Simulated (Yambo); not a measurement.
# SnSeS (P3m1) in Yambo: a series of runs

The runs below take SnSeS through optical spectrum, with LDA.

Everything below comes from runs of Yambo 5.3.0. Logs are shortened: lines on timing, memory, paths and dates and some standing lists are left out, and cuts for length are marked.

## Step 1: The undisturbed crystal

The structure is trigonal, space group P3m1 (No. 156). The conventional cell has a = 3.760 Å, b = 3.760 Å, c = 6.364 Å, α = 90.00°, β = 90.00°, γ = 120.00°. Sn (site symmetry 3m) has 3 S at 2.61 Å and 3 Se at 2.69 Å as nearest neighbours. Se (site symmetry 3m) has 3 Sn at 2.69 Å as nearest neighbours. Around S (site symmetry 3m) lie 3 Sn at 2.61 Å.

The cell comes from a database or a generator and needn't be the stable form of this composition.

## Step 2: Optical spectrum, LDA (volume scaled by 1.04)

optics3.in reads:

```
optics
chi
Chimod= "IP"
% BndsRnXd
 1 | 33 |
%
% LongDrXd
 0 | 0 | 1 |
%
% QpntsRXd
 1 | 1 |
%
% EnRngeXd
 0 | 20 | eV
%
% DmRngeXd
 0.1 | 0.1 | eV
%
ETStpsXd= 300
```

scf.in reads:

```
&CONTROL
  calculation = 'scf'
  prefix = 'pwscf'
  outdir = './tmp'
  pseudo_dir = './pseudo'
/
&SYSTEM
  ibrav = 0
  A = 3.80968474
  nat = 3
  ntyp = 3
  ecutwfc = 69
  nbnd = 26
  occupations = 'smearing'
  smearing = 'fd'
  degauss = 0.00367493
  force_symmorphic = .true.
/
&ELECTRONS
  conv_thr = 6d-10
  electron_maxstep = 120
  mixing_beta = 0.5
/
ATOMIC_SPECIES
Sn   118.7100 Sn.upf
Se    78.9710 Se.upf
S     32.0600 S.upf
CELL_PARAMETERS alat
   0.9999999989    0.0000000000    0.0000000000
  -0.4999999995    0.8660254029    0.0000000000
   0.0000000000    0.0000000000    1.6924685965
ATOMIC_POSITIONS alat
Sn    -0.0000000001    0.5773502686    0.0129407164
Se     0.0000000000    0.0000000000    1.2824010572
S      0.4999999995    0.2886751343    0.3971285153
K_POINTS automatic
12 12 4 0 0 0
```

nscf.in reads:

```
&CONTROL
  calculation = 'nscf'
  prefix = 'pwscf'
  outdir = './tmp'
  pseudo_dir = './pseudo'
/
&SYSTEM
  ibrav = 0
  A = 3.80968474
  nat = 3
  ntyp = 3
  ecutwfc = 69
  nbnd = 38
  occupations = 'fixed'
  force_symmorphic = .true.
/
&ELECTRONS
  conv_thr = 1d-08
  diago_full_acc = .true.
  diago_thr_init = 1d-06
/
ATOMIC_SPECIES
Sn   118.7100 Sn.upf
Se    78.9710 Se.upf
S     32.0600 S.upf
CELL_PARAMETERS alat
   0.9999999989    0.0000000000    0.0000000000
  -0.4999999995    0.8660254029    0.0000000000
   0.0000000000    0.0000000000    1.6924685965
ATOMIC_POSITIONS alat
Sn    -0.0000000001    0.5773502686    0.0129407164
Se     0.0000000000    0.0000000000    1.2824010572
S      0.4999999995    0.2886751343    0.3971285153
K_POINTS automatic
6 6 4 0 0 0
```

Potentials or basis: PseudoDojo 0.4.1 SR LDA standard.

Started as:

```sh
$ OMP_NUM_THREADS=1 pw.x -in scf.in > scf.out
$ OMP_NUM_THREADS=1 pw.x -in nscf.in > nscf.out
$ cd tmp/pwscf.save; p2y; mv SAVE ../..; cd ../..
$ OMP_NUM_THREADS=1 yambo
$ OMP_NUM_THREADS=1 yambo -F optics3.in -J optics3 -C optics3_out
```

Yambo's report:

```text
[... sections 02.01 to 02.04 as in the set-up run ...]

  [02.05] Energies & Occupations
  ==============================

  [X] === General ===
  [X] Electronic Temperature                        :  0.000000  0.000000 [eV K]
  [X] Bosonic    Temperature                        :  0.000000  0.000000 [eV K]
  [X] Finite Temperature mode                       : no
  [X] El. density                                   :  0.44421E+24 [cm-3]
  [X] Fermi Level                                   :  6.066646 [eV]

  [X] === Gaps and Widths ===
  [X] Conduction Band Min                           :  0.583123 [eV]
  [X] Valence Band Max                              :  0.000000 [eV]
  [X] Filled Bands                                  :  18
  [X] Empty Bands                                   :   19   38
  [X] Direct Gap                                    :  0.766053 [eV]
  [X] Direct Gap localized at k                     :  1
  [X] Indirect Gap                                  :  0.583123 [eV]
  [X] Indirect Gap between kpts                     :   3  12
  [X] Last valence band width                       :  1.250670 [eV]
  [X] 1st conduction band width                     :  1.534883 [eV]

 [03] Transferred momenta grid and indexing
 ==========================================

 IBZ Q-points                                      :  24
 BZ  Q-points                                      :  144

 K/Q-points units:
 rlu = crystal or reduced units; cc = cartesian coordinates; iku = interal k-units

 Q [ 1]         [rlu]:  0.000000  0.000000  0.000000
 Q [ 2]         [rlu]:  0.000000  0.000000  0.250000
 Q [ 3]         [rlu]:  0.000000  0.000000 -0.500000
 Q [ 4]         [rlu]:  0.17556E-16  0.16667       0.0000
 Q [ 5]         [rlu]:  0.17556E-16  0.16667      0.25000
 Q [ 6]         [rlu]:  0.17556E-16  0.16667     -0.50000
 Q [ 7]         [rlu]:  0.35111E-16  0.33333       0.0000
 Q [ 8]         [rlu]:  0.35111E-16  0.33333      0.25000
 Q [ 9]         [rlu]:  0.35111E-16  0.33333     -0.50000
 Q [10]         [rlu]: -0.52667E-16 -0.50000       0.0000
 Q [11]         [rlu]: -0.52667E-16 -0.50000      0.25000
 Q [12]         [rlu]: -0.52667E-16 -0.50000     -0.50000
 Q [13]         [rlu]:  0.166667  0.166667  0.000000
 Q [14]         [rlu]:  0.166667  0.166667  0.250000
 Q [15]         [rlu]:  0.166667  0.166667 -0.500000
 Q [16]         [rlu]:  0.166667  0.333333  0.000000
 Q [17]         [rlu]:  0.166667  0.333333  0.250000
 Q [18]         [rlu]:  0.166667  0.333333 -0.500000
 Q [19]         [rlu]:  0.333333  0.333333  0.000000
 Q [20]         [rlu]:  0.333333  0.333333  0.250000
 Q [21]         [rlu]:  0.333333  0.333333 -0.500000
 Q [22]         [rlu]: -0.17556E-16 -0.16667      0.25000
 Q [23]         [rlu]: -0.35111E-16 -0.33333      0.25000
 Q [24]         [rlu]: -0.166667 -0.333333  0.250000

 [04] Dipoles
 ============

  [04.01] Setup: observables and procedures
  =========================================

  [WARNING] [x,Vnl] slows the Dipoles computation. To neglect it rename the ns.kb_pp file
  [WF-Oscillators/G space/Transverse up loader] Normalization (few states)  min/max  :  0.47705E-17   1.0000

  [WR./optics3//ndb.dipoles]------------------------------------------------------
   Brillouin Zone Q/K grids (IBZ/BZ)                :   24  144   24  144
   RL vectors                                       :   6461 [WF]
   Fragmentation                                    : yes
   Electronic Temperature                           :  0.000000 [K]
   Bosonic    Temperature                           :  0.000000 [K]
   DIP band range                                   :    1   33
   DIP band range limits                            :  18  19
   DIP e/h energy range                             : -1.000000 -1.000000 [eV]
   RL vectors in the sum                            :   6461
   [r,Vnl] included                                 : yes
   Bands ordered                                    : yes
   Direct v evaluation                              : no
   Approach used                                    : G-space v
   Dipoles computed                                 : R V P [G-space]
   Wavefunctions                                    : Slater exchange(X)+Perdew & Wang(C)

  [WARNING] [r,Vnl^pseudo] included in position and velocity dipoles.

  [WARNING] In case H contains other non local terms, these are neglected

 [05] Optics
 ===========

 [X-CG] R(p) Tot o/o(of R):    6249   38880     100
```

Wall time 78 s (1 thread of AMD EPYC 9R45 (Zen 5), shared host); peak memory 0.25 GiB.

Results:

- Band gap on the k mesh, mean-field level: 0.58 eV, indirect (least direct gap 0.77 eV)
- Electronic dielectric constant along the field: 10.74

Dielectric function (along the field direction of the input):
```
energy (eV)  real part  imaginary part
       0.27      10.89            0.40
       1.27      10.61            3.73
       2.34       5.79            5.42
       3.34       9.38            3.52
       4.41       7.70            5.67
       5.42      -2.99           15.49
       6.49      -4.42            6.94
       7.49      -2.77            3.86
       8.56      -1.43            4.23
       9.57      -2.39            3.68
      10.64      -1.71            1.73
      11.64      -1.27            1.03
      12.71      -1.06            0.78
      13.71      -0.60            0.70
      14.78      -0.42            0.57
      15.79      -0.21            0.34
      16.86      -0.08            0.24
      17.86       0.03            0.19
      18.93       0.17            0.11
      20.00       0.31            0.08
```

Caveat: spectra need much finer meshes, so this one isn't converged; independent-particle spectra lack excitons; spin-orbit coupling is left out, which moves the levels of the heavy elements. A k mesh can miss the band edges.

## Step 3: Optical spectrum, LDA (volume scaled by 1.04)

optics4.in reads:

```
optics
chi
Chimod= "HARTREE"
% BndsRnXd
 1 | 33 |
%
NGsBlkXd= 3 Ry
% LongDrXd
 1 | 0 | 0 |
%
% QpntsRXd
 1 | 1 |
%
% EnRngeXd
 0 | 20 | eV
%
% DmRngeXd
 0.1 | 0.1 | eV
%
ETStpsXd= 200
```

scf.in is that of step 2.

nscf.in is that of step 2.

Potentials or basis: PseudoDojo 0.4.1 SR LDA standard.

Started as:

```sh
$ OMP_NUM_THREADS=1 pw.x -in scf.in > scf.out
$ OMP_NUM_THREADS=1 pw.x -in nscf.in > nscf.out
$ cd tmp/pwscf.save; p2y; mv SAVE ../..; cd ../..
$ OMP_NUM_THREADS=1 yambo
$ OMP_NUM_THREADS=1 yambo -F optics4.in -J optics4 -C optics4_out
```

Yambo's report:

```text
[... sections 02.01 to 02.04 as in the set-up run ...]

  [02.05] Energies & Occupations
  ==============================

  [X] === General ===
  [X] Electronic Temperature                        :  0.000000  0.000000 [eV K]
  [X] Bosonic    Temperature                        :  0.000000  0.000000 [eV K]
  [X] Finite Temperature mode                       : no
  [X] El. density                                   :  0.44421E+24 [cm-3]
  [X] Fermi Level                                   :  6.066646 [eV]

  [X] === Gaps and Widths ===
  [X] Conduction Band Min                           :  0.583123 [eV]
  [X] Valence Band Max                              :  0.000000 [eV]
  [X] Filled Bands                                  :  18
  [X] Empty Bands                                   :   19   38
  [X] Direct Gap                                    :  0.766053 [eV]
  [X] Direct Gap localized at k                     :  1
  [X] Indirect Gap                                  :  0.583123 [eV]
  [X] Indirect Gap between kpts                     :   3  12
  [X] Last valence band width                       :  1.250670 [eV]
  [X] 1st conduction band width                     :  1.534883 [eV]

 [03] Transferred momenta grid and indexing
 ==========================================

 IBZ Q-points                                      :  24
 BZ  Q-points                                      :  144

 K/Q-points units:
 rlu = crystal or reduced units; cc = cartesian coordinates; iku = interal k-units

 Q [ 1]         [rlu]:  0.000000  0.000000  0.000000
 Q [ 2]         [rlu]:  0.000000  0.000000  0.250000
 Q [ 3]         [rlu]:  0.000000  0.000000 -0.500000
 Q [ 4]         [rlu]:  0.17556E-16  0.16667       0.0000
 Q [ 5]         [rlu]:  0.17556E-16  0.16667      0.25000
 Q [ 6]         [rlu]:  0.17556E-16  0.16667     -0.50000
 Q [ 7]         [rlu]:  0.35111E-16  0.33333       0.0000
 Q [ 8]         [rlu]:  0.35111E-16  0.33333      0.25000
 Q [ 9]         [rlu]:  0.35111E-16  0.33333     -0.50000
 Q [10]         [rlu]: -0.52667E-16 -0.50000       0.0000
 Q [11]         [rlu]: -0.52667E-16 -0.50000      0.25000
 Q [12]         [rlu]: -0.52667E-16 -0.50000     -0.50000
 Q [13]         [rlu]:  0.166667  0.166667  0.000000
 Q [14]         [rlu]:  0.166667  0.166667  0.250000
 Q [15]         [rlu]:  0.166667  0.166667 -0.500000
 Q [16]         [rlu]:  0.166667  0.333333  0.000000
 Q [17]         [rlu]:  0.166667  0.333333  0.250000
 Q [18]         [rlu]:  0.166667  0.333333 -0.500000
 Q [19]         [rlu]:  0.333333  0.333333  0.000000
 Q [20]         [rlu]:  0.333333  0.333333  0.250000
 Q [21]         [rlu]:  0.333333  0.333333 -0.500000
 Q [22]         [rlu]: -0.17556E-16 -0.16667      0.25000
 Q [23]         [rlu]: -0.35111E-16 -0.33333      0.25000
 Q [24]         [rlu]: -0.166667 -0.333333  0.250000

 [04] Dipoles
 ============

  [04.01] Setup: observables and procedures
  =========================================

  [WARNING] [x,Vnl] slows the Dipoles computation. To neglect it rename the ns.kb_pp file
  [WF-Oscillators/G space/Transverse up loader] Normalization (few states)  min/max  :  0.47705E-17   1.0000

  [WR./optics4//ndb.dipoles]------------------------------------------------------
   Brillouin Zone Q/K grids (IBZ/BZ)                :   24  144   24  144
   RL vectors                                       :   6461 [WF]
   Fragmentation                                    : yes
   Electronic Temperature                           :  0.000000 [K]
   Bosonic    Temperature                           :  0.000000 [K]
   DIP band range                                   :    1   33
   DIP band range limits                            :  18  19
   DIP e/h energy range                             : -1.000000 -1.000000 [eV]
   RL vectors in the sum                            :   6461
   [r,Vnl] included                                 : yes
   Bands ordered                                    : yes
   Direct v evaluation                              : no
   Approach used                                    : G-space v
   Dipoles computed                                 : R V P [G-space]
   Wavefunctions                                    : Slater exchange(X)+Perdew & Wang(C)

  [WARNING] [r,Vnl^pseudo] included in position and velocity dipoles.

  [WARNING] In case H contains other non local terms, these are neglected

 [05] Optics
 ===========

 [X-CG] R(p) Tot o/o(of R):    6249   38880     100
```

It took 83 s on 1 thread of AMD EPYC 9R45 (Zen 5), shared host; peak memory 0.44 GiB.

What came out:

```yaml
Band_gap_on_the_k_mesh_mean-field_level: 0.58 eV, indirect (least direct gap 0.77 eV)
Electronic_dielectric_constant_along_the_field: 13.70
Electronic_dielectric_constant_along_the_field_independent_particles: 14.83
```

Dielectric function (along the field direction of the input):
```csv
energy (eV),real part,imaginary part
0.30,14.07,0.68
1.31,14.85,3.48
2.31,12.92,6.03
3.32,11.69,15.45
4.42,0.69,9.71
5.43,-0.80,8.94
6.43,-3.27,6.41
7.54,-2.08,2.49
8.54,-1.63,3.15
9.55,-1.18,2.63
10.65,-0.83,1.49
11.66,-1.05,1.02
12.66,-0.52,0.93
13.77,-0.06,0.93
14.77,-0.13,0.63
15.78,-0.09,0.49
16.88,0.08,0.33
17.89,0.19,0.38
18.89,0.22,0.41
20.00,0.25,0.22
```

Caveat: spectra need much finer meshes, so this one isn't converged; these spectra lack excitons; spin-orbit coupling is left out, which moves the levels of the heavy elements. A k mesh can miss the band edges.

## Step 4: Optical spectrum, LDA (volume scaled by 1.04)

optics5.in reads:

```
optics
chi
tddft
Chimod= "LRC"
% BndsRnXd
 1 | 33 |
%
NGsBlkXd= 4 Ry
% LongDrXd
 0 | 1 | 0 |
%
% QpntsRXd
 1 | 1 |
%
% EnRngeXd
 0 | 15 | eV
%
% DmRngeXd
 0.2 | 0.2 | eV
%
ETStpsXd= 150
LRC_alpha= -0.3
```

scf.in is that of step 3.

nscf.in is that of step 3.

Potentials or basis: PseudoDojo 0.4.1 SR LDA standard.

Started as:

```sh
$ OMP_NUM_THREADS=1 pw.x -in scf.in > scf.out
$ OMP_NUM_THREADS=1 pw.x -in nscf.in > nscf.out
$ cd tmp/pwscf.save; p2y; mv SAVE ../..; cd ../..
$ OMP_NUM_THREADS=1 yambo
$ OMP_NUM_THREADS=1 yambo -F optics5.in -J optics5 -C optics5_out
```

Yambo's report:

```text
[... sections 02.01 to 02.04 as in the set-up run ...]

  [02.05] Energies & Occupations
  ==============================

  [X] === General ===
  [X] Electronic Temperature                        :  0.000000  0.000000 [eV K]
  [X] Bosonic    Temperature                        :  0.000000  0.000000 [eV K]
  [X] Finite Temperature mode                       : no
  [X] El. density                                   :  0.44421E+24 [cm-3]
  [X] Fermi Level                                   :  6.066646 [eV]

  [X] === Gaps and Widths ===
  [X] Conduction Band Min                           :  0.583123 [eV]
  [X] Valence Band Max                              :  0.000000 [eV]
  [X] Filled Bands                                  :  18
  [X] Empty Bands                                   :   19   38
  [X] Direct Gap                                    :  0.766053 [eV]
  [X] Direct Gap localized at k                     :  1
  [X] Indirect Gap                                  :  0.583123 [eV]
  [X] Indirect Gap between kpts                     :   3  12
  [X] Last valence band width                       :  1.250670 [eV]
  [X] 1st conduction band width                     :  1.534883 [eV]

 [03] Transferred momenta grid and indexing
 ==========================================

 IBZ Q-points                                      :  24
 BZ  Q-points                                      :  144

 K/Q-points units:
 rlu = crystal or reduced units; cc = cartesian coordinates; iku = interal k-units

 Q [ 1]         [rlu]:  0.000000  0.000000  0.000000
 Q [ 2]         [rlu]:  0.000000  0.000000  0.250000
 Q [ 3]         [rlu]:  0.000000  0.000000 -0.500000
 Q [ 4]         [rlu]:  0.17556E-16  0.16667       0.0000
 Q [ 5]         [rlu]:  0.17556E-16  0.16667      0.25000
 Q [ 6]         [rlu]:  0.17556E-16  0.16667     -0.50000
 Q [ 7]         [rlu]:  0.35111E-16  0.33333       0.0000
 Q [ 8]         [rlu]:  0.35111E-16  0.33333      0.25000
 Q [ 9]         [rlu]:  0.35111E-16  0.33333     -0.50000
 Q [10]         [rlu]: -0.52667E-16 -0.50000       0.0000
 Q [11]         [rlu]: -0.52667E-16 -0.50000      0.25000
 Q [12]         [rlu]: -0.52667E-16 -0.50000     -0.50000
 Q [13]         [rlu]:  0.166667  0.166667  0.000000
 Q [14]         [rlu]:  0.166667  0.166667  0.250000
 Q [15]         [rlu]:  0.166667  0.166667 -0.500000
 Q [16]         [rlu]:  0.166667  0.333333  0.000000
 Q [17]         [rlu]:  0.166667  0.333333  0.250000
 Q [18]         [rlu]:  0.166667  0.333333 -0.500000
 Q [19]         [rlu]:  0.333333  0.333333  0.000000
 Q [20]         [rlu]:  0.333333  0.333333  0.250000
 Q [21]         [rlu]:  0.333333  0.333333 -0.500000
 Q [22]         [rlu]: -0.17556E-16 -0.16667      0.25000
 Q [23]         [rlu]: -0.35111E-16 -0.33333      0.25000
 Q [24]         [rlu]: -0.166667 -0.333333  0.250000

 [04] Dipoles
 ============

  [04.01] Setup: observables and procedures
  =========================================

  [WARNING] [x,Vnl] slows the Dipoles computation. To neglect it rename the ns.kb_pp file
  [WF-Oscillators/G space/Transverse up loader] Normalization (few states)  min/max  :  0.47705E-17   1.0000

  [WR./optics5//ndb.dipoles]------------------------------------------------------
   Brillouin Zone Q/K grids (IBZ/BZ)                :   24  144   24  144
   RL vectors                                       :   6461 [WF]
   Fragmentation                                    : yes
   Electronic Temperature                           :  0.000000 [K]
   Bosonic    Temperature                           :  0.000000 [K]
   DIP band range                                   :    1   33
   DIP band range limits                            :  18  19
   DIP e/h energy range                             : -1.000000 -1.000000 [eV]
   RL vectors in the sum                            :   6461
   [r,Vnl] included                                 : yes
   Bands ordered                                    : yes
   Direct v evaluation                              : no
   Approach used                                    : G-space v
   Dipoles computed                                 : R V P [G-space]
   Wavefunctions                                    : Slater exchange(X)+Perdew & Wang(C)

  [WARNING] [r,Vnl^pseudo] included in position and velocity dipoles.

  [WARNING] In case H contains other non local terms, these are neglected

 [05] Optics
 ===========

 [X-CG] R(p) Tot o/o(of R):    6249   38880     100
```

Wall time 85 s (1 thread of AMD EPYC 9R45 (Zen 5), shared host); peak memory 0.46 GiB.

What came out:

* Band gap on the k mesh, mean-field level: 0.58 eV, indirect (least direct gap 0.77 eV)
* Electronic dielectric constant along the field: 18.91
* Electronic dielectric constant along the field, independent particles: 14.84

Dielectric function (along the field direction of the input):
```tsv
energy (eV)	real part	imaginary part
0.30	19.52	2.80
0.81	17.69	8.58
1.31	17.88	9.45
1.81	11.55	9.29
2.32	13.74	11.23
2.82	13.46	19.89
3.32	3.13	19.83
3.83	-1.08	12.41
4.33	-2.72	8.91
4.83	-2.28	7.10
5.34	-1.26	7.35
5.84	-1.82	5.96
6.34	-2.93	5.90
6.85	-3.16	3.96
7.35	-2.14	2.74
7.85	-1.28	2.62
8.36	-1.16	3.00
8.86	-1.52	2.30
9.36	-0.95	2.16
9.87	-1.46	1.97
10.37	-1.10	1.35
10.87	-0.87	1.39
11.38	-0.80	1.25
11.88	-0.62	0.96
12.38	-0.53	0.87
12.89	-0.40	0.75
13.39	-0.18	0.69
13.89	-0.11	0.90
14.40	-0.21	0.74
15.00	-0.10	0.65
```

Caveat: the long-range kernel's strength is typed, not fitted to the crystal's screening; spectra need much finer meshes, so this one isn't converged; independent-particle spectra lack excitons; spin-orbit coupling is left out, which moves the levels of the heavy elements.

(Part 1 of 2 ends here.)
